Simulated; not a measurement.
A relaxation computed with an electronic-structure code, from input to last step.

```yaml
crystal:
  lattice:
    - [4.4433311228, 0.0, 0.0]
    - [-2.2216655614, 3.8480376298, 0.0]
    - [0.0, 0.0, 4.7212994259]
  atoms:
    - { symbol: Ba, position: [0.0, 0.0, 0.0] }
    - { symbol: Ga, position: [0.3333333333, 0.6666666667, 0.4697549403] }
    - { symbol: Ga, position: [0.6666666667, 0.3333333333, 0.5302450597] }
    - { symbol: H, position: [0.3333333333, 0.6666666667, 0.115499931] }
    - { symbol: H, position: [0.6666666667, 0.3333333333, 0.884500069] }
basis:
  ecutwfc: 420
kpoints:
  mp_grid: { grid: [9, 9, 8] }
hamiltonian:
  xc: pbe
scf:
  occupations: { method: gaussian, width: 0.1 }
output:
  forces: true
  stress: true
  eigenvalues: true
  write_density: true
  write_potential: true
  elf: true
  volumetric_format: npy
relax:
  adjacent_minimum: "off"
  f_tol: 0.01
  max_steps: 30
  cell: { stress_tol: 0.1, fix: [volume] }
```

```bash
dft run input.yaml --threads 1 --pin off --max-ram 2560MiB --backend cpu --events-out ev --progress --plain --runs-dir out
```

Method: DFT PBE, scalar-relativistic, plane waves, PAW.

The volume is held at 0.91 times that of the relaxed cell.

Of 4 frames 3 are shown, positions in Å and forces in eV/Å; the SCF threshold varies from step to step. Steps run on the plane waves of an earlier cell, with a Pulay correction in the pressure. The basis is chosen afresh for the last frame, the zero of the energies, and at times for earlier ones too; energy and pressure step there, also at an unchanged geometry.

```xyz
5
Lattice="4.4433 0.0000 0.0000 -2.2217 3.8480 0.0000 0.0000 0.0000 4.7213" Properties=species:S:1:pos:R:3:forces:R:3 pbc="T T T" step=1 free_energy_over_end_meV_per_atom=0.59 pressure_GPa=4.80
Ba    0.0000    0.0000    0.0000    0.0000    0.0000    0.0000
Ga    0.0000    2.5654    2.2179    0.0000    0.0000    0.0771
Ga    2.2217    1.2827    2.5034    0.0000    0.0000   -0.0771
H     0.0000    2.5654    0.5453    0.0000    0.0000   -0.0967
H     2.2217    1.2827    4.1760    0.0000    0.0000    0.0967
5
Lattice="4.4605 0.0000 0.0000 -2.2302 3.8629 0.0000 0.0000 0.0000 4.6851" Properties=species:S:1:pos:R:3:forces:R:3 pbc="T T T" step=2 free_energy_over_end_meV_per_atom=0.04 pressure_GPa=4.49
Ba    0.0000    0.0000    0.0000    0.0000    0.0000    0.0000
Ga    0.0000    2.5753    2.1989    0.0000    0.0000    0.0405
Ga    2.2302    1.2876    2.4862    0.0000    0.0000   -0.0405
H     0.0000    2.5753    0.5178    0.0000    0.0000   -0.0328
H     2.2302    1.2876    4.1672    0.0000    0.0000    0.0328
5
Lattice="4.4628 0.0000 0.0000 -2.2314 3.8649 0.0000 0.0000 0.0000 4.6801" Properties=species:S:1:pos:R:3:forces:R:3 pbc="T T T" step=4 free_energy_over_end_meV_per_atom=0.00 pressure_GPa=4.42
Ba    0.0000    0.0000    0.0000    0.0000    0.0000    0.0000
Ga    0.0000    2.5766    2.2006    0.0000    0.0000   -0.0076
Ga    2.2314    1.2883    2.4795    0.0000    0.0000    0.0076
H     0.0000    2.5766    0.5149    0.0000    0.0000   -0.0073
H     2.2314    1.2883    4.1653    0.0000    0.0000    0.0073
```

Time: 43 s on 1 thread of Arm Neoverse V1 (shared host), peak memory 0.44 GiB.